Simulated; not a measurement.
# BeSe (F-43m): convergence with smearing width

Aim: find how far smearing width must go before the results for BeSe settle, at PBE. This setting moves, with any that are tied to it; all else stays.

All numbers are computed with an electronic-structure code; they aren't measurements. Logs are shortened: lines on timing, memory, paths and dates and some standing lists are left out, and cuts for length are marked.

## (1) The structure

The structure is cubic, space group F-43m (No. 216). Conventional cell: a = 5.070 Å, b = 5.070 Å, c = 5.070 Å, α = 90.00°, β = 90.00°, γ = 90.00°. Around Se (site symmetry -43m) lie 4 Be at 2.20 Å. Be (site symmetry -43m) has 4 Se at 2.20 Å as nearest neighbours.

## (2) With smearing width 0.3 eV

Input file input.yaml:

```yaml
crystal:
  lattice:
    - [0.0, 2.535, 2.535]
    - [2.535, 0.0, 2.535]
    - [2.535, 2.535, 0.0]
  atoms:
    - { symbol: Se, position: [0.75, 0.75, 0.75] }
    - { symbol: Be, position: [0.0, 0.0, 0.0] }
hamiltonian:
  xc: pbe
  pseudopotentials: { kind: paw_fr }
magnetization:
  noncollinear: true
  spin_orbit: true
kpoints:
  mp_grid: { grid: [8, 8, 8] }
scf:
  occupations: { method: gaussian, width: 0.3 }
output:
  forces: true
  stress: true
  eigenvalues: true
```

Potentials or basis: built-in PAW.

Command:

```console
dft run input.yaml --threads 2 --pin off --max-ram 5632MiB --backend cpu --events-out ev --progress --plain --runs-dir out
```

The program printed:

```text
Warning: RAYON_NUM_THREADS=2 ignored (pool sized by the plan → 2); use --threads N
Engine: dft, x86_64-unknown-linux-gnu
Pseudopotentials: kind: paw_fr
Pseudopotential: Se, paw_fr, valence charge 16, recommended cutoff 420 eV (normal), Se.paw#standard-fr
Pseudopotential: Be, paw_fr, valence charge 2, recommended cutoff 420 eV (normal), Be.paw#standard-fr
Functional definition: PBE
  parameter kappa = 0.804
  parameter beta = 0.06672455060314922
  exchange = pbe_x(kappa = kappa, mu = beta*pi^2/3)
  correlation = pbe_c(beta = beta)
non-collinear run that drives no moment, with spin-orbit: no starting moment large enough to seed its density (crystal.atoms[].spin), no starting occupations that ask for one, no magnetisation constraint and no magnetic field, so the semilocal B_xc is pinned to zero
Crystal: 2 atoms, lattice volume = 32.581 Å³
Basis set: ecut = 420 eV, 609 PW (Γ), exchange–correlation on 48×48×48 points (8 copies of the dense FFT grid, shifted against one another)
Bands: 26, of which v1, the nominal top of the filled ones, is band 18 counted from 1 (17 counted from 0)
Symmetry: 24 space group operations + 24 with time reversal
Magnetic group: BNS 216.75 (UNI 1577), of the structure as read, at distance tolerance 3.2e-5 Å
k-points: 29 of 512 (time reversal used)
Projection manifold: j_resolved (fully-relativistic pseudo-atomic orbitals)
Non-local potential: Se, projectors of the file, l = 0: 2, l = 1: 4, l = 2: 6, l = 3: 2
Non-local potential: Be, projectors of the file, l = 0: 2, l = 1: 4, l = 2: 2
PAW form: soft (Blöchl's): semilocal exchange-correlation on the pseudo side does not see the compensation charge
PAW one-centre angular grid: Se, 590 points (default); XC on 96 Gauss nodes
PAW one-centre angular grid: Be, 110 points (default); XC on 64 Gauss nodes
Initial density: superposition of atomic densities (chi_scale 0.1, normalization cell, long waves kept (reshape's long-wave potential 0.00 eV rms))
Initial wavefunctions: pseudopotential atomic-orbital guess
Functional: x = pbe(κ = 0.804, μ = 0.2195149727645171), c = pbe(β = 0.06672455060314922)
SCF iter   1: F=—  HF=-5563.702011 eV  |F-HF|=—  |Δ(HF+E_count)|=         —  Δρ=3.91e-2  dr2=5.02e-1  dr2_m=0.00e0 (ungated)  ethr=3.10e-3  |M|=0.00e0 ∫|m|=0.00e0 μB  |m|>n=0.0e0 m-floor=0.0e0 τ_xc=0.0e0  β_m=0.30  ⟨swp⟩=8.5  Hψ=5437  notcnv=0
preconditioner: auto → none  [insulator: Δε(μ)=2.499 eV  Ē_g=12.402 eV  σ=0.300 eV  W_gap=1.00  n_scr=8 (ndim 8)  ℏωp=18.4 eV  f_vac=0.000  D(μ)=0.00/eV (n_scr^D=0)  ε∞_Penn≈3.2]
SCF iter   2: F=—  HF=-5563.608854 eV  |F-HF|=—  |Δ(HF+E_count)|=   9.32e-2  Δρ=2.56e-2  dr2=2.01e-1  dr2_m=0.00e0 (ungated)  ethr=2.79e-3  |M|=0.00e0 ∫|m|=0.00e0 μB  |m|>n=0.0e0 m-floor=0.0e0 τ_xc=0.0e0  β_m=0.56  ⟨swp⟩=1.0  Hψ=986  notcnv=0
SCF iter   3: F=—  HF=-5563.565571 eV  |F-HF|=—  |Δ(HF+E_count)|=   4.33e-2  Δρ=2.65e-3  dr2=2.32e-3  dr2_m=0.00e0 (ungated)  ethr=1.12e-3  |M|=0.00e0 ∫|m|=0.00e0 μB  |m|>n=0.0e0 m-floor=0.0e0 τ_xc=0.0e0  β_m=0.60  ⟨swp⟩=2.0  Hψ=831  notcnv=0  defer=4
SCF iter   4: F=—  HF=-5563.565750 eV  |F-HF|=—  |Δ(HF+E_count)|=   1.79e-4  Δρ=1.24e-3  dr2=2.27e-4  dr2_m=0.00e0 (ungated)  ethr=1.29e-5  |M|=0.00e0 ∫|m|=0.00e0 μB  |m|>n=0.0e0 m-floor=0.0e0 τ_xc=0.0e0  β_m=0.60  ⟨swp⟩=3.0  Hψ=1192  notcnv=0
SCF iter   5: F=—  HF=-5563.565792 eV  |F-HF|=—  |Δ(HF+E_count)|=   4.26e-5  Δρ=2.84e-4  dr2=1.33e-5  dr2_m=0.00e0 (ungated)  ethr=1.26e-6  |M|=0.00e0 ∫|m|=0.00e0 μB  |m|>n=0.0e0 m-floor=0.0e0 τ_xc=0.0e0  β_m=0.72  ⟨swp⟩=3.0  Hψ=1232  notcnv=0
SCF iter   6: F=—  HF=-5563.565798 eV  |F-HF|=—  |Δ(HF+E_count)|=   5.78e-6  Δρ=2.80e-5  dr2=2.26e-7  dr2_m=0.00e0 (ungated)  ethr=7.36e-8  |M|=0.00e0 ∫|m|=0.00e0 μB  |m|>n=0.0e0 m-floor=0.0e0 τ_xc=0.0e0  β_m=0.86  ⟨swp⟩=2.6  Hψ=1140  notcnv=0  defer=84
SCF iter   7: F=-5563.565798 eV  HF=-5563.565798 eV  |F-HF|=8.68e-10  |Δ(HF+E_count)|=   4.48e-8  Δρ=3.05e-6  dr2=1.93e-9  dr2_m=0.00e0 (ungated)  ethr=5.56e-10  |M|=0.00e0 ∫|m|=0.00e0 μB  |m|>n=0.0e0 m-floor=0.0e0 τ_xc=0.0e0  ⟨swp⟩=9.0  Hψ=3582  notcnv=0
SCF 1 converged in 7 iterations: F = -5563.565798 eV  dr2 = 1.93e-9
SCF converged after 7 iterations
Magnetization: |M| = 0.0000 μB,  M = (+0.0000, +0.0000, +0.0000) μB
Absolute magnetization: 0.0000 μB (∫|m|)
  site 0: m = (+0.0000, +0.0000, +0.0000) μB, |m| = 0.0000 μB  (R = 0.91 Å)
  site 1: m = (+0.0000, +0.0000, +0.0000) μB, |m| = 0.0000 μB  (R = 0.91 Å)
Free energy (F): -5563.565798 eV
Harris-Foulkes:  -5563.565798 eV  (|F-HF|=8.68e-10)
Internal energy: -5563.565798 eV  (E = F + TS)
E sigma→0 (E₀):  -5563.565798 eV
Fermi energy:    8.890233 eV
--- Per-component energies (eV) ---
  E_band       = -374.801585
  E_kinetic    = 140.726002
  E_local      = -2480.583384  (includes V_loc(G=0)·N_el)
  E_nonlocal   = -591.674537
  E_hartree    = 1229.082244
  E_xc         = -124.723566
  E_vxc        = -120.033060  (∫ρ·V_xc dr)
  E_paw        = -1970.677282  (= ΣΔE_a)
  E_vpaw       = 218.599241  (= ΣTr[D̂ρ^β])
  E_aug_tail   = -0.000583  (compensation charges beyond the density's cutoff)
  E_ewald      = -1765.714693
  E_smearing   = -0.000000  (= −TS)
  E_closure    = -0.000000  (closes the sum)
  Σ components = -5563.565798   (vs F -5563.565798, Δ=0.00e0)
--- Forces (eV/Å), atoms counted from 1 ---
  atom   1  Se     0.00000000     0.00000000    -0.00000000
  atom   2  Be    -0.00000000    -0.00000000     0.00000000
  max |Σ_I F_I| component: 3.05e-16 eV/Å
--- Stress (GPa, compression-positive) ---
        5.366057      -0.000000      -0.000000
        0.000000       5.366057       0.000000
       -0.000000       0.000000       5.366057
  P = ⅓ Tr σ = 5.3661 GPa (53.661 kbar)
--- Band table (eV; the first three rows and the last of 29) ---
  k-point 0: bands = ["-39.7171", "-39.7171", "-39.7171", "-39.7171", "-38.8271", "-38.8271", "-38.8228", "-38.8228", "-38.8228", "-38.8228", "-6.5303", "-6.5303", "7.2567", "7.2567", "7.7023", "7.7023", "7.7023", "7.7023", "12.2536", "12.2536", "12.5568", "12.5568", "12.5788", "12.5788", "12.5788", "12.5788"]
  k-point 1: bands = ["-39.7171", "-39.7170", "-39.7169", "-39.7169", "-38.8270", "-38.8270", "-38.8228", "-38.8228", "-38.8226", "-38.8226", "-6.3667", "-6.3667", "6.1589", "6.1589", "7.2150", "7.2150", "7.4687", "7.4689", "12.2844", "12.2844", "12.9257", "12.9257", "12.9536", "12.9572", "13.9401", "13.9401"]
  k-point 2: bands = ["-39.7170", "-39.7169", "-39.7166", "-39.7166", "-38.8266", "-38.8266", "-38.8228", "-38.8228", "-38.8223", "-38.8222", "-5.9192", "-5.9192", "3.9959", "3.9959", "6.7615", "6.7615", "7.0182", "7.0186", "12.1865", "12.1865", "13.4879", "13.4879", "13.5245", "13.5300", "16.2009", "16.2009"]
  k-point 28: bands = ["-39.7164", "-39.7164", "-39.7163", "-39.7161", "-38.8259", "-38.8258", "-38.8222", "-38.8221", "-38.8221", "-38.8221", "-4.5345", "-4.5344", "2.8844", "3.0458", "3.4095", "3.6052", "4.0625", "4.0747", "13.7474", "13.7503", "14.8450", "14.8461", "14.9459", "14.9513", "15.7766", "15.8994"]
```

Run time: 4.5 s. Hardware: 2 threads of Intel Xeon at 2.50GHz (Skylake/Cascade Lake), shared host; peak memory 0.43 GiB.

What came out:

- Free energy: -5563.5658 eV
- Pressure: 5.4 GPa
- Band gap on the k mesh: 2.39 eV, indirect (least direct gap 4.55 eV)

## (3) With smearing width 0.2 eV

input.yaml, as its differences from that of step 2:

```diff
@@ -17,3 +17,3 @@
 scf:
-  occupations: { method: gaussian, width: 0.3 }
+  occupations: { method: gaussian, width: 0.2 }
 output:
```

Potentials or basis: built-in PAW.

Command:

```console
dft run input.yaml --threads 2 --pin off --max-ram 5632MiB --backend cpu --events-out ev --progress --plain --runs-dir out
```

It took 4.3 s on 2 threads of Intel Xeon at 2.50GHz (Skylake/Cascade Lake), shared host; peak memory 0.43 GiB.

Results:

| Property | Result |
| --- | --- |
| Free energy | -5563.5658 eV |
| Pressure | 5.4 GPa |
| Band gap on the k mesh | 2.39 eV, indirect (least direct gap 4.55 eV) |

## (4) With smearing width 0.15 eV

input.yaml, as its differences from that of step 3:

```diff
@@ -17,3 +17,3 @@
 scf:
-  occupations: { method: gaussian, width: 0.2 }
+  occupations: { method: gaussian, width: 0.15 }
 output:
```

Command:

```console
dft run input.yaml --threads 2 --pin off --max-ram 5632MiB --backend cpu --events-out ev --progress --plain --runs-dir out
```

It took 4.5 s on 2 threads of Intel Xeon at 2.50GHz (Skylake/Cascade Lake), shared host; peak memory 0.43 GiB.

Results:

```yaml
Free_energy: -5563.5658 eV
Pressure: 5.4 GPa
Band_gap_on_the_k_mesh: 2.39 eV, indirect (least direct gap 4.55 eV)
```

## (5) With smearing width 0.1 eV

input.yaml, as its differences from that of step 4:

```diff
@@ -17,3 +17,3 @@
 scf:
-  occupations: { method: gaussian, width: 0.15 }
+  occupations: { method: gaussian, width: 0.1 }
 output:
```

Command:

```console
dft run input.yaml --threads 2 --pin off --max-ram 5632MiB --backend cpu --events-out ev --progress --plain --runs-dir out
```

It took 4.2 s on 2 threads of Intel Xeon at 2.50GHz (Skylake/Cascade Lake), shared host; peak memory 0.43 GiB.

Results:

- Free energy: -5563.5658 eV
- Pressure: 5.4 GPa
- Band gap on the k mesh: 2.39 eV, indirect (least direct gap 4.55 eV)

## (6) With smearing width 0.05 eV

input.yaml, as its differences from that of step 5:

```diff
@@ -17,3 +17,3 @@
 scf:
-  occupations: { method: gaussian, width: 0.1 }
+  occupations: { method: gaussian, width: 0.05 }
 output:
```

Potentials or basis: built-in PAW.

Command:

```console
dft run input.yaml --threads 2 --pin off --max-ram 5632MiB --backend cpu --events-out ev --progress --plain --runs-dir out
```

It took 4.8 s on 2 threads of Intel Xeon at 2.50GHz (Skylake/Cascade Lake), shared host; peak memory 0.43 GiB.

It converged, with:

```yaml
Free_energy: -5563.5658 eV
Pressure: 5.4 GPa
Band_gap_on_the_k_mesh: 2.39 eV, indirect (least direct gap 4.55 eV)
```

## (7) With smearing width 0.025 eV

input.yaml, as its differences from that of step 6:

```diff
@@ -17,3 +17,3 @@
 scf:
-  occupations: { method: gaussian, width: 0.05 }
+  occupations: { method: gaussian, width: 0.025 }
 output:
```

Command:

```console
dft run input.yaml --threads 2 --pin off --max-ram 5632MiB --backend cpu --events-out ev --progress --plain --runs-dir out
```

It took 4.6 s on 2 threads of Intel Xeon at 2.50GHz (Skylake/Cascade Lake), shared host; peak memory 0.43 GiB.

The run converged. Its results:

```
Free energy            : -5563.5658 eV
Pressure               : 5.4 GPa
Band gap on the k mesh : 2.39 eV, indirect (least direct gap 4.55 eV)
```

## (8) With smearing width 0.01 eV

input.yaml, as its differences from that of step 7:

```diff
@@ -17,3 +17,3 @@
 scf:
-  occupations: { method: gaussian, width: 0.025 }
+  occupations: { method: gaussian, width: 0.01 }
 output:
```

Command:

```console
dft run input.yaml --threads 2 --pin off --max-ram 5632MiB --backend cpu --events-out ev --progress --plain --runs-dir out
```

Wall time 4.9 s (2 threads of Intel Xeon at 2.50GHz (Skylake/Cascade Lake), shared host); peak memory 0.43 GiB.

Results (log left out):

```yaml
Free_energy: -5563.5658 eV
Pressure: 5.4 GPa
Band_gap_on_the_k_mesh: 2.39 eV, indirect (least direct gap 4.55 eV)
```

## (9) With smearing width 0.005 eV

input.yaml, as its differences from that of step 8:

```diff
@@ -17,3 +17,3 @@
 scf:
-  occupations: { method: gaussian, width: 0.01 }
+  occupations: { method: gaussian, width: 0.005 }
 output:
```

Potentials or basis: built-in PAW.

Command:

```console
dft run input.yaml --threads 2 --pin off --max-ram 5632MiB --backend cpu --events-out ev --progress --plain --runs-dir out
```

It took 4.2 s on 2 threads of Intel Xeon at 2.50GHz (Skylake/Cascade Lake), shared host; peak memory 0.43 GiB.

Results (log left out):

```yaml
Free_energy: -5563.5658 eV
Pressure: 5.4 GPa
Band_gap_on_the_k_mesh: 2.39 eV, indirect (least direct gap 4.55 eV)
```

## (10) Result

| smearing width | energy less the tightest run, at zero smearing (meV/atom) | SCF cycles | CPU time (s) | peak memory (GiB) |
| --- | --- | --- | --- | --- |
| 0.3 eV | 0.00 | 7 | 8.3 | 0.43 |
| 0.2 eV | 0.00 | 7 | 8 | 0.43 |
| 0.15 eV | 0.00 | 7 | 8.2 | 0.43 |
| 0.1 eV | 0.00 | 7 | 7.9 | 0.43 |
| 0.05 eV | 0.00 | 7 | 8.8 | 0.43 |
| 0.025 eV | 0.00 | 7 | 8.5 | 0.43 |
| 0.01 eV | 0.00 | 7 | 9.1 | 0.43 |
| 0.005 eV | 0.00 | 7 | 7.8 | 0.43 |

Against the tightest run, the energy stays within 1 meV/atom from 0.3 eV on. The tightest run that finished is the yardstick and may itself not be fully converged.
